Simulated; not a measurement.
Crystal: HfS.

```xyz
2
Lattice="3.3852 0.0000 0.0000 -1.6926 2.9317 0.0000 0.0000 0.0000 3.4292" Properties=species:S:1:pos:R:3 pbc="T T T"
Hf    0.0000    0.0000    0.0000
S     1.6926    0.9772    1.7146
```

The cell comes from a database or a generator and needn't be the stable form of this composition.

```yaml
Program: an electronic-structure code
Task: single point
Functional: PBE
Potentials_or_basis: all-electron LAPW, scalar-relativistic
Cutoff: 241 eV (chosen from the basis error)
Basis_error_allowed: 0.001 eV/atom
k_mesh: 9 × 9 × 8
Occupations: fermi-dirac, width 0.05 eV
Spin: no spin polarisation
```

On this cell: pressure 2.3 GPa; largest force under 0.003 eV/Å; band gap on the k mesh none (metal or under the smearing width).

The same run follows on a disturbed copy (atoms moved at random, drawn with an rms of 0.05 Å):

```xyz
2
Lattice="3.3852 0.0000 0.0000 -1.6926 2.9317 0.0000 0.0000 0.0000 3.4292" Properties=species:S:1:pos:R:3 pbc="T T T"
Hf   -0.0221    0.0069    0.0206
S     1.6799    0.9885    1.7624
```

Task: What does the disturbed cell give?

Result: The energy (extrapolated to zero smearing) moves by +2.0 meV/atom; pressure 2.4 GPa; largest force 0.273 eV/Å; band gap on the k mesh none (metal or under the smearing width).

Forces in eV/Å, atoms in the order of the input:
```
Hf   0.093  0.043  0.253
S   -0.093 -0.043 -0.253
```

Stress tensor (GPa, compression positive):
```
 2.02 -0.23  0.05
-0.23  2.23  0.02
 0.05  0.02  2.89
```

Timing: of two timed runs behind this (PBE single point; inputs of 2 atoms), the shorter needed 20 s of wall time and the longer 1.8 min, on one thread of Arm Neoverse V2. Launch command: `dft run input.yaml --threads 1 --pin off --max-ram 3072MiB --backend cpu --events-out ev --progress --plain --runs-dir out`. The hosts were shared, so the times are rough. The program was a development build.
